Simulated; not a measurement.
Calculation for CSO: DFT, PBE, PAW with other files of the program's library (source dft), scalar-relativistic. This run: one bond, the shortest of the undistorted cell, set to 0.882 Å, source dft.

The cell is Materials Project entry mp-28240, used as a structure alone.

Command: `dft run input.yaml --threads 1 --pin off --max-ram 3072MiB --backend cpu --events-out ev --progress --plain --runs-dir out` It took 8.3 s on 1 thread of Arm Neoverse V2, on a shared host, peak memory 0.41 GiB.

```yaml
crystal:
  lattice:
    - [3.2939890256, 1.9017854506, 2.0235195782]
    - [-3.2939890256, 1.9017854506, 2.0235195782]
    - [0.0, -3.8035709013, 2.0235195782]
  atoms:
    - { symbol: C, position: [0.82192675, 0.82192675, 0.82192675] }
    - { symbol: S, position: [0.541004, 0.541004, 0.541004] }
    - { symbol: O, position: [0.96726925, 0.96726925, 0.96726925] }
kpoints:
  mp_grid: { grid: [6, 6, 6] }
scf:
  occupations: { method: fermi_dirac, width: 0.03 }
hamiltonian:
  xc: pbe
  pseudopotentials: { kind: paw, source: dft }
output:
  forces: true
  stress: true
  eigenvalues: true
```

Output:

```
Engine: dft
Pseudopotentials: kind: paw
Pseudopotential: C, paw, valence charge 4, recommended cutoff 820 eV (normal), C.paw
Pseudopotential: S, paw, valence charge 6, recommended cutoff 510 eV (normal), S.paw
Pseudopotential: O, paw, valence charge 6, recommended cutoff 930 eV (normal), O.paw
Functional definition: PBE
  parameter kappa = 0.804
  parameter beta = 0.06672455060314922
  exchange = pbe_x(kappa = kappa, mu = beta*pi^2/3)
  correlation = pbe_c(beta = beta)
Crystal: 3 atoms, lattice volume = 76.058 Å³
Basis set: ecut = 930 eV, 4931 PW (Γ), exchange–correlation on 96×96×96 points (8 copies of the dense FFT grid, shifted against one another)
Bands: 12, of which v1, the nominal top of the filled ones, is band 8 counted from 1 (7 counted from 0)
Symmetry: 6 space group operations
Space group: R3m (ITA 160), of the structure as read, at distance tolerance 4.2e-5 Å
k-points: 32 of 216 (time reversal used)
Non-local potential: C, projectors of the file, l = 0: 2, l = 1: 2
Non-local potential: S, projectors of the file, l = 0: 2, l = 1: 2, l = 2: 2
Non-local potential: O, projectors of the file, l = 0: 2, l = 1: 2, l = 2: 1
PAW form: soft (Blöchl's): semilocal exchange-correlation on the pseudo side does not see the compensation charge
PAW one-centre angular grid: C, 110 points (default); XC on 64 Gauss nodes
PAW one-centre angular grid: S, 110 points (default); XC on 64 Gauss nodes
PAW one-centre angular grid: O, 110 points (default); XC on 64 Gauss nodes
Initial density: superposition of atomic densities (chi_scale 0.1, normalization cell, long waves kept (reshape's long-wave potential 0.09 eV rms))
Initial wavefunctions: pseudopotential atomic-orbital guess
Functional: x = pbe(κ = 0.804, μ = 0.2195149727645171), c = pbe(β = 0.06672455060314922)
SCF iter   1: F=—  HF=-1714.439944 eV  |F-HF|=—  |Δ(HF+E_count)|=         —  Δρ=1.24e-1  dr2=6.51e0  ethr=3.10e-3  ⟨swp⟩=8.1  Hψ=3634  notcnv=0
preconditioner: auto → none  [insulator: Δε(μ)=5.363 eV  Ē_g=13.615 eV  σ=0.030 eV  W_gap=1.00  n_scr=12 (ndim 8)  ℏωp=15.9 eV  f_vac=0.123  D(μ)=0.00/eV (n_scr^D=0)  ε∞_Penn≈2.4]
SCF iter   2: F=—  HF=-1711.726426 eV  |F-HF|=—  |Δ(HF+E_count)|=    2.71e0  Δρ=3.86e-2  dr2=4.77e-1  ethr=3.10e-3  ⟨swp⟩=4.2  Hψ=1340  notcnv=0
SCF iter   3: F=—  HF=-1711.590319 eV  |F-HF|=—  |Δ(HF+E_count)|=   1.36e-1  Δρ=1.12e-2  dr2=7.73e-2  ethr=2.98e-3  ⟨swp⟩=3.0  Hψ=776  notcnv=0
SCF iter   4: F=—  HF=-1711.575648 eV  |F-HF|=—  |Δ(HF+E_count)|=   1.47e-2  Δρ=4.57e-3  dr2=1.69e-2  ethr=4.83e-4  ⟨swp⟩=4.0  Hψ=1024  notcnv=0
SCF iter   5: F=—  HF=-1711.571912 eV  |F-HF|=—  |Δ(HF+E_count)|=   3.74e-3  Δρ=1.21e-3  dr2=7.42e-4  ethr=1.06e-4  ⟨swp⟩=3.3  Hψ=702  notcnv=0
SCF iter   6: F=—  HF=-1711.571899 eV  |F-HF|=—  |Δ(HF+E_count)|=   1.30e-5  Δρ=4.40e-4  dr2=6.48e-5  ethr=4.64e-6  ⟨swp⟩=2.6  Hψ=664  notcnv=0
SCF iter   7: F=—  HF=-1711.571881 eV  |F-HF|=—  |Δ(HF+E_count)|=   1.82e-5  Δρ=1.15e-4  dr2=4.17e-6  ethr=4.05e-7  ⟨swp⟩=2.3  Hψ=578  notcnv=0
SCF iter   8: F=—  HF=-1711.571883 eV  |F-HF|=—  |Δ(HF+E_count)|=   1.54e-6  Δρ=2.37e-5  dr2=1.48e-7  ethr=2.61e-8  ⟨swp⟩=2.6  Hψ=643  notcnv=0
SCF iter   9: F=-1711.571883 eV  HF=-1711.571883 eV  |F-HF|=2.02e-9  |Δ(HF+E_count)|=   1.15e-7  Δρ=2.81e-6  dr2=2.33e-9  ethr=6.25e-10  ⟨swp⟩=7.0  Hψ=2381  notcnv=0
SCF 1 converged in 9 iterations: F = -1711.571883 eV  dr2 = 2.33e-9
  greatest PAW one-centre occupation: 0.567 electrons in one spin orbital (limit 2), on the O atom at site 2 (counted from 0), in its partial waves of l = 0
SCF converged after 9 iterations
Free energy (F): -1711.571883 eV
Harris-Foulkes:  -1711.571883 eV  (|F-HF|=2.02e-9)
Internal energy: -1711.571883 eV  (E = F + TS)
E sigma→0 (E₀):  -1711.571883 eV
Fermi energy:    1.585371 eV
--- Per-component energies (eV) ---
  E_band       = -158.586109
  E_kinetic    = 471.119826
  E_local      = -1330.547138  (includes V_loc(G=0)·N_el)
  E_nonlocal   = 171.043997
  E_hartree    = 411.005839
  E_xc         = -217.879597
  E_vxc        = -261.025137  (∫ρ·V_xc dr)
  E_paw        = -862.642627  (= ΣΔE_a)
  E_vpaw       = -31.188553  (= ΣTr[D̂ρ^β])
  E_aug_tail   = -0.000040  (compensation charges beyond the density's cutoff)
  E_ewald      = -353.672142
  E_smearing   = -0.000000  (= −TS)
  E_closure    = 0.000000  (closes the sum)
  Σ components = -1711.571883   (vs F -1711.571883, Δ=0.00e0)
--- Forces (eV/Å), atoms counted from 1 ---
  atom   1  C      0.00000000     0.00000000   -78.64128571
  atom   2  S      0.00000000    -0.00000000     2.18838352
  atom   3  O      0.00000000    -0.00000000    76.45295718
  max |Σ_I F_I| component: 5.50e-5 eV/Å
--- Stress (GPa, compression-positive) ---
       -0.094324      -0.000000       0.000000
        0.000000      -0.094324      -0.000000
        0.000000      -0.000000     134.601158
  P = ⅓ Tr σ = 44.8042 GPa (448.042 kbar)
--- Band table (eV; the first three rows and the last of 32) ---
  k-point 0: bands = ["-28.2497", "-13.5862", "-10.1256", "-10.1256", "-9.1009", "-5.8270", "-0.7738", "-0.7738", "3.7765", "4.9837", "4.9837", "6.4665"]
  k-point 1: bands = ["-28.2492", "-13.5751", "-10.1454", "-10.1251", "-9.0833", "-5.8668", "-0.9322", "-0.7472", "4.0805", "5.0475", "5.2378", "6.3993"]
  k-point 2: bands = ["-28.2481", "-13.5526", "-10.1845", "-10.1242", "-9.0475", "-5.9491", "-1.2002", "-0.6930", "4.7589", "5.1819", "5.6396", "6.4512"]
  k-point 31: bands = ["-28.2439", "-13.4392", "-10.2263", "-10.2263", "-9.0223", "-6.0017", "-1.4046", "-1.4046", "4.7115", "5.9344", "5.9344", "7.5876"]
```
